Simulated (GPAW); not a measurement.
The system is I.

```xyz
4
Lattice="3.6350 -2.3950 0.0000 3.6350 2.3950 0.0000 0.0000 0.0000 9.7934" Properties=species:S:1:pos:R:3 pbc="T T T"
I     3.6350   -0.7152    3.7646
I     3.6350    1.6799    1.1321
I     3.6350    0.7152    6.0288
I     3.6350   -1.6799    8.6613
```

| Property | Result |
| --- | --- |
| Program | GPAW 26.7.0 |
| Task | relaxation of cell and atoms |
| Functional | PBEsol |
| Dispersion | D3 |
| Potentials or basis | PAW data sets generated in the run's folder for this functional |
| Cutoff | 600 eV |
| Basis | pw |
| k mesh | 5 × 5 × 2 |
| Occupations | fermi-dirac, width 0.05 eV |
| Spin | no spin polarisation |

At the start: pressure -0.4 GPa; volume 42.63 Å³/atom.

**Question.** Where does the relaxation end?

**Answer.** Over 23 steps the energy falls by 69.7 meV/atom and the volume is 37.56 Å³/atom (-11.9 %); space group Cmce (No. 64, to 0.05 Å).

Step by step:
```
step  energy change (eV)  largest force (eV/Å)  pressure (GPa)  volume (Å³)
   1              0.0000                0.8911           -0.37       170.52
   2             -0.0411                0.6608           -0.79       170.34
   3             -0.1165                0.1293           -1.71       168.78
   4             -0.1414                0.0594           -1.91       166.99
   5             -0.1730                0.2567           -1.83       163.13
   6             -0.1963                0.3490           -1.39       159.42
   7             -0.2231                0.3190           -0.63       155.68
   8             -0.2394                0.1842            0.07       153.63
   9             -0.2419                0.1698            0.07       153.71
  10             -0.2509                0.1653            0.06       153.42
  11             -0.2615                0.1693            0.04       152.15
  12             -0.2694                0.1229            0.04       150.27
  13             -0.2724                0.0471            0.05       149.16
  14             -0.2730                0.0128            0.06       148.91
  15             -0.2731                0.0145            0.06       148.91
  16             -0.2740                0.0423            0.06       149.00
  17             -0.2753                0.0659            0.04       149.27
  18             -0.2772                0.0688            0.00       149.85
  19             -0.2783                0.0364           -0.03       150.34
  20             -0.2785                0.0122           -0.04       150.47
  21             -0.2786                0.0110           -0.03       150.44
  22             -0.2786                0.0143           -0.03       150.38
  23             -0.2788                0.0204           -0.02       150.24
```

Final structure:
```yaml
crystal:
  lattice:
    - [3.59034, -2.18053, 0.00000]
    - [3.59034, 2.18053, 0.00000]
    - [0.00000, -0.00001, 9.59509]
  atoms:
    - { symbol: I, position: [0.67557, 0.32443, 0.37681] }
    - { symbol: I, position: [0.17557, 0.82443, 0.12319] }
    - { symbol: I, position: [0.32443, 0.67557, 0.62319] }
    - { symbol: I, position: [0.82443, 0.17557, 0.87681] }
```

Caveat: the real-space grid changes only in steps as the cell moves.

Time and hardware: a run of the PBEsol+D3 cell relaxation behind this (4 atoms in its input) took 6.6 min (wall time) on one thread of Intel Xeon 6975P-C (Granite Rapids). The host was shared with other jobs.
